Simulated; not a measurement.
## NaHg$_{2}$ under pressure

The calculation used an electronic-structure code, DFT PBEsol, scalar-relativistic, plane waves, PAW. Settings: 420 eV plane-wave cutoff, Γ-centred 12×12×14 mesh, Fermi-Dirac smearing of 0.15 eV. No spin polarisation. Phonons by linear response, acoustic sum rule imposed.

Relaxed structure:
```
Na Hg
1.0
     5.04602    0.00000    0.00000
    -2.52301    4.36998    0.00000
     0.00000    0.00000    3.17566
Na Hg
1 2
Cartesian
  0.0000 0.0000 0.0000
  0.0000 2.9133 1.5878
  2.5230 1.4567 1.5878
```

In a metal, frequencies and elastic constants depend on the k mesh and the smearing, soft modes and shear constants most. Spin–orbit coupling is left out, which matters for heavy elements.

Question: The cell is relaxed again at 2 and 6 GPa. How do volume, gap and optical modes at Γ (cm⁻¹, counted from the lowest optical one; a degenerate one stands once) change?

Answer:
```csv
,0 GPa,2 GPa,6 GPa
V/V0,1.000,0.948,0.882
gap (eV),0.00,0.00,0.00
mode 1,30,32,31
mode 2,95,105,120
mode 4,104,113,127
mode 5,132,148,171
```

Run times: 3 timed runs behind this (PBEsol phonon) needed 4.9 to 5.2 min of wall time each, on one thread of Arm Neoverse V1. Launch command: `dft run input.yaml --threads 1 --pin off --max-ram 3072MiB --backend cpu --events-out ev --progress --plain --runs-dir out`. The hosts were shared, and the program was a development build.
